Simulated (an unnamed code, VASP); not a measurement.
One calculation of Nb3Si, two programs

Contents of INCAR:

```
SYSTEM = Nb3Si
PREC     = Accurate       ! precision mode
ENCUT    = 520            ! plane-wave cutoff, eV
EDIFF    = 1E-7           ! SCF threshold, eV
ISMEAR   = -1             ! smearing method
SIGMA    = 0.15           ! smearing width, eV
LREAL    = .False.        ! projectors in reciprocal space
LASPH    = .True.         ! aspherical terms in the spheres
NELM     = 100            ! most SCF steps
ALGO     = Fast           ! electronic algorithm
ISIF     = 2              ! what is computed and relaxed
LWAVE    = .False.        ! write WAVECAR
LCHARG   = .True.         ! write CHGCAR
GGA      = PE             ! functional
LELF     = .True.         ! ELF
LVHAR    = .True.       
NBANDS   = 30             ! bands
```

Contents of KPOINTS:

```
regular mesh
0
Gamma
  6 6 6
  0 0 0
```

File POSCAR:

```
Nb3Si
1.0
    4.2200000000      0.0000000000      0.0000000000
    0.0000000000      4.2200000000      0.0000000000
    0.0000000000      0.0000000000      4.2200000000
Nb Si
3 1
Direct
    0.0000000000      0.5000000000      0.5000000000
    0.5000000000      0.0000000000      0.5000000000
    0.5000000000      0.5000000000      0.0000000000
    0.0000000000      0.0000000000      0.0000000000
```

Input for the unnamed code:

```yaml
crystal:
  lattice:
    - [4.22, 0.0, 0.0]
    - [0.0, 4.22, 0.0]
    - [0.0, 0.0, 4.22]
  atoms:
    - { symbol: Nb, position: [0.0, 0.5, 0.5] }
    - { symbol: Nb, position: [0.5, 0.0, 0.5] }
    - { symbol: Nb, position: [0.5, 0.5, 0.0] }
    - { symbol: Si, position: [0.0, 0.0, 0.0] }
basis:
  ecutwfc: 550.0
kpoints:
  mp_grid:
    grid: [6, 6, 6]
hamiltonian:
  xc: pbe
scf:
  occupations:
    method: fermi_dirac
    width: 0.15
output:
  forces: true
  stress: true
```

Alike in both runs: task single point; functional PBE; k mesh 6 × 6 × 6; occupations fermi-dirac, width 0.15 eV; no spin polarisation.

|  | VASP | unnamed code |
| --- | --- | --- |
| version | VASP 6.6.1 | unnamed code |
| potentials or method | VASP PAW PBE potentials, release 64 (Nb_sv, Si) | plane waves, PAW |
| plane-wave cutoff (eV) | 520 | 550 |
| valence electrons in the cell | 43 | 43 |

VASP gave:

* pressure (GPa): -15.4

**Question.** Which values does the unnamed code return?

**Answer.** Pressure (GPa): -15.2.

With one functional, cell and mesh, what is left measures potentials, basis and numerics.

Caveats: so large a pressure means that the cell lies far from this level's equilibrium, or that cutoff or potentials fall short (VASP).
